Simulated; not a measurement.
An input (plane waves, PAW) for Cr₂B that has something wrong with it:

```yaml
crystal:
  lattice:
    - [-2.566436975, 2.566436975, 2.1391553835]
    - [2.566436975, -2.566436975, 2.1391553835]
    - [2.566436975, 2.566436975, -2.1391553835]
  atoms:
    - { symbol: Cr, position: [0.6660139824, 0.1660139824, 0.8320279648], spin: 2.0, spin_axis: [0.0, 0.0, 1.0] }
    - { symbol: Cr, position: [0.1660139824, 0.3339860176, 0.5], spin: 2.0, spin_axis: [0.0, 0.0, 1.0] }
    - { symbol: Cr, position: [0.3339860176, 0.8339860176, 0.1679720352], spin: 2.0, spin_axis: [0.0, 0.0, 1.0] }
    - { symbol: Cr, position: [0.8339860176, 0.6660139824, 0.5], spin: 2.0, spin_axis: [0.0, 0.0, 1.0] }
    - { symbol: B, position: [0.25, 0.25, 0.0] }
    - { symbol: B, position: [0.75, 0.75, 0.0] }
basis:
  ecutwfc: 420
  ecutrho_ratio: 4
kpoints:
  mp_grid: { grid: [1, 1, 1] }
hamiltonian:
  xc: pbe
scf:
  occupations: { method: gaussian, width: 0.05 }
  max_iter: 100
output:
  forces: true
  stress: true
magnetization:
  noncollinear: true
  spin_orbit: true
```

Launched as:
```sh
dft run input.yaml --threads 4 --pin off --max-ram 7168MiB --backend cpu --events-out ev --progress --plain --runs-dir out
```

What the program printed:

```
Warning: output.stress: scf.convergence.dr2_threshold = 1e-7 eV (the SCF's general default) is looser than the 6e-10 eV advised for a printed stress (1e-10 eV for each atom of the cell: 6). What an SCF threshold leaves in a stress goes as its square root, and in the free energy as the threshold itself, and one threshold admits the most on a small cell: of the crystals measured, under no hybrid fun
```

```
SCF iter   1: F=—  HF=-13835.758177 eV  |F-HF|=—  |Δ(HF+E_count)|=         —  Δρ=2.84e-1  dr2=4.88e1  dr2_m=4.88e0  ethr=3.10e-3  |M|=3.99e0 ∫|m|=4.36e0 μB  |m|>n=0.0e0 m-floor=0.0e0 τ_xc=6.5e-15 mc-row=0.0e0  β_m=0.30  ⟨swp⟩=5.0  Hψ=316  notcnv=0
SCF iter   2: F=—  HF=-13825.062172 eV  |F-HF|=—  |Δ(HF+E_count)|=    1.07e1  Δρ=9.69e-2  dr2=2.06e0  dr2_m=1.21e0  ethr=3.10e-3  |M|=4.41e0 ∫|m|=4.99e0 μB  |m|>n=0.0e0 m-floor=0.0e0 τ_xc=2.6e-3 mc-row=0.0e0  β_m=0.30  ⟨swp⟩=4.0  Hψ=192  notcnv=0  defer=6
SCF iter   3: F=—  HF=-13824.727979 eV  |F-HF|=—  |Δ(HF+E_count)|=   3.34e-1  Δρ=8.59e-2  dr2=4.03e-1  dr2_m=9.53e-1  ethr=3.10e-3  |M|=4.10e0 ∫|m|=4.66e0 μB  |m|>n=0.0e0 m-floor=0.0e0 τ_xc=3.4e-3 mc-row=0.0e0  β_m=0.30  ⟨swp⟩=3.0  Hψ=127  notcnv=0  defer=5
SCF iter   4: F=—  HF=-13824.752302 eV  |F-HF|=—  |Δ(HF+E_count)|=   2.43e-2  Δρ=4.76e-2  dr2=2.09e-1  dr2_m=2.93e-1  ethr=6.50e-4  |M|=4.39e0 ∫|m|=4.95e0 μB  |m|>n=0.0e0 m-floor=0.0e0 τ_xc=4.2e-3 mc-row=0.0e0  β_m=1.00  ⟨swp⟩=2.0  Hψ=153  notcnv=0  defer=5
SCF iter   5: F=—  HF=-13824.826205 eV  |F-HF|=—  |Δ(HF+E_count)|=   7.39e-2  Δρ=1.80e-2  dr2=1.06e-2  dr2_m=4.22e-2  ethr=3.37e-4  |M|=3.97e0 ∫|m|=4.60e0 μB  |m|>n=0.0e0 m-floor=0.0e0 τ_xc=5.8e-3 mc-row=0.0e0  β_m=0.30  ⟨swp⟩=2.0  Hψ=108  notcnv=0  defer=5
SCF iter   6: F=—  HF=-13824.835650 eV  |F-HF|=—  |Δ(HF+E_count)|=   9.44e-3  Δρ=1.48e-2  dr2=1.55e-3  dr2_m=2.94e-2  ethr=1.71e-5  |M|=3.95e0 ∫|m|=4.57e0 μB  |m|>n=0.0e0 m-floor=0.0e0 τ_xc=8.0e-3 mc-row=0.0e0  β_m=0.30  ⟨swp⟩=4.0  Hψ=130  notcnv=0  defer=3
Mixer restart at iter 6: flushing history
spin-set hold released at iteration 6 (site moments contracting): the magnetisation degrees of freedom join the quasi-Newton model from the next iteration; the mixer history was flushed
...
SCF iter  18: F=—  HF=-13824.938668 eV  |F-HF|=—  |Δ(HF+E_count)|=   8.93e-6  Δρ=2.47e-5  dr2=2.39e-7  dr2_m=3.55e-8  ethr=4.66e-9  |M|=2.47e0 ∫|m|=3.00e0 μB  |m|>n=0.0e0 m-floor=0.0e0 τ_xc=5.8e-2 mc-row=0.0e0  β_m=0.86  ⟨swp⟩=3.0  Hψ=131  notcnv=0  defer=6
SCF iter  19: F=—  HF=-13824.938668 eV  |F-HF|=—  |Δ(HF+E_count)|=   1.25e-8  Δρ=1.86e-5  dr2=1.91e-7  dr2_m=2.56e-8  ethr=1.61e-10  |M|=2.47e0 ∫|m|=3.00e0 μB  |m|>n=0.0e0 m-floor=0.0e0 τ_xc=5.8e-2 mc-row=0.0e0  β_m=0.68  ⟨swp⟩=11.0  Hψ=318  notcnv=0
SCF iter  20: F=—  HF=-13824.938668 eV  |F-HF|=—  |Δ(HF+E_count)|=   2.17e-8  Δρ=9.19e-6  dr2=1.70e-8  dr2_m=1.15e-8  ethr=1.61e-10  |M|=2.47e0 ∫|m|=3.00e0 μB  |m|>n=0.0e0 m-floor=0.0e0 τ_xc=5.8e-2 mc-row=0.0e0  β_m=0.58  ⟨swp⟩=2.0  Hψ=239  notcnv=0
SCF iter  21: F=-13824.938668 eV  HF=-13824.938668 eV  |F-HF|=2.86e-10  |Δ(HF+E_count)|=   5.23e-9  Δρ=4.47e-6  dr2=1.68e-9  dr2_m=2.75e-9  ethr=2.74e-11  |M|=2.47e0 ∫|m|=3.00e0 μB  |m|>n=0.0e0 m-floor=0.0e0 τ_xc=5.8e-2 mc-row=0.0e0  ⟨swp⟩=3.0  Hψ=169  notcnv=0
```

```
SCF 1 converged in 21 iterations: F = -13824.938668 eV  dr2 = 1.68e-9
SCF converged after 21 iterations
Magnetization: |M| = 2.4660 μB,  M = (+0.0000, +0.0000, +2.4660) μB
Absolute magnetization: 3.0569 μB (∫|m|, with the PAW one-centre terms)
  site 0: m = ( 0.0000,  0.0000, +0.5961) μB, |m| = 0.5961 μB  (R = 0.90 Å)
  site 1: m = ( 0.0000,  0.0000, +0.5961) μB, |m| = 0.5961 μB  (R = 0.90 Å)
  site 2: m = ( 0.0000,  0.0000, +0.5961) μB, |m| = 0.5961 μB  (R = 0.90 Å)
  site 3: m = ( 0.0000,  0.0000, +0.5961) μB, |m| = 0.5961 μB  (R = 0.90 Å)
  site 4: m = ( 0.0000, +0.0000, -0.0687) μB, |m| = 0.0687 μB  (R = 0.88 Å)
  site 5: m = (+0.0000, +0.0000, -0.0687) μB, |m| = 0.0687 μB  (R = 0.88 Å)
Free energy (F): -13824.938668 eV
E sigma→0 (E₀):  -13824.935371 eV
Entropy (-TS):   -0.006594 eV (-1.099 meV/atom)
Fermi energy:    18.592149 eV
--- Forces (eV/Å), atoms counted from 1 ---
  atom   1  Cr    -1.32159918    -1.32159918     0.00000000
  atom   2  Cr     1.32159918    -1.32159918     0.00000000
  atom   3  Cr     1.32159918     1.32159918     0.00000000
  atom   4  Cr    -1.32159918     1.32159918     0.00000000
  atom   5  B      0.00000000     0.00000000     0.00000000
  atom   6  B      0.00000000     0.00000000     0.00000000
--- Stress (GPa, compression-positive) ---
      -14.080702       0.000000       0.000000
        0.000000     -14.080702       0.000000
        0.000000       0.000000      11.543090
  P = ⅓ Tr σ = -5.5394 GPa (-55.394 kbar)
```

Q: What is wrong with it?

A: One k-point for a small cell. Against the sound input: kpoints.mp_grid.grid: [8, 8, 8] → [1, 1, 1] (the cap on iterations is only a precaution).

The run converged all the same; its pressure of -6 GPa shows the fault against the sound run's. Its energy lies 105 meV/atom from the sound one. Cost: 3.6 s on 4 threads of Arm Neoverse V2 (shared host), peak memory 0.43 GiB. The run before the change (PBE with spin–orbit coupling, 420 eV, 8×8×8 mesh) gave:

```tsv
run	P (GPa)	gap on the mesh (eV)	cell moment (μB)	largest force component (eV/Å)
sound	0.0	metal	0.00	0.005
spoiled	-5.5	0.12	2.47	1.322
```

The two runs also differ in their start: the sound one had the moments 0.05, 0.05, 0.05, 0.05, 0.00, 0.00 μB typed, and went on from the state of an earlier run.

The chain of runs began from a cell as deposited in COD, expanded in volume.

Of that run: The starting moments died out; a magnetic state reached from other starts isn't excluded.
